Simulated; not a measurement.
LDA, PBE, PBEsol and r²SCAN on YAs

```yaml
crystal:
  lattice:
    - [0.00000, 2.89300, 2.89300]
    - [2.89300, 0.00000, 2.89300]
    - [2.89300, 2.89300, 0.00000]
  atoms:
    - { symbol: Y, position: [0.00000, 0.00000, 0.00000] }
    - { symbol: As, position: [0.50000, 0.50000, 0.50000] }
```

Atoms are numbered in the order listed.

The cell is COD entry 9008767, as deposited and not checked against the literature; nothing was relaxed.

One fixed cell is solved with several functionals by PAW with the default files, scalar-relativistically. A positive pressure means that the functional wants a larger cell.

The PAW files were made with PBE; their cores are remade for each functional.

Settings: a Γ-centred 12×12×12 k mesh, Fermi–Dirac smearing of 0.05 eV, cutoff 420 eV, no spin polarisation.

Cutoffs: PBE 420 eV, LDA 420 eV, PBEsol 420 eV, r²SCAN 500 eV.

(1) Order the settings by the pressure that they give at this fixed cell, lowest first.
A. r²SCAN
B. PBE
C. PBEsol
D. LDA

## Answers

(1) D (-3.74 GPa), C (-1.56 GPa), B (1.60 GPa), A (1.70 GPa).

Timing: 4 timed runs behind this (inputs of 2 atoms) needed 6.1 to 15 s of wall time each, on one thread of Arm Neoverse V1 (where recorded). Launch command: `dft run input.yaml --threads 1 --pin off --max-ram 2048MiB --backend cpu --events-out ev --progress --plain --runs-dir out`. Some hosts were shared with other jobs. The program was a development build.
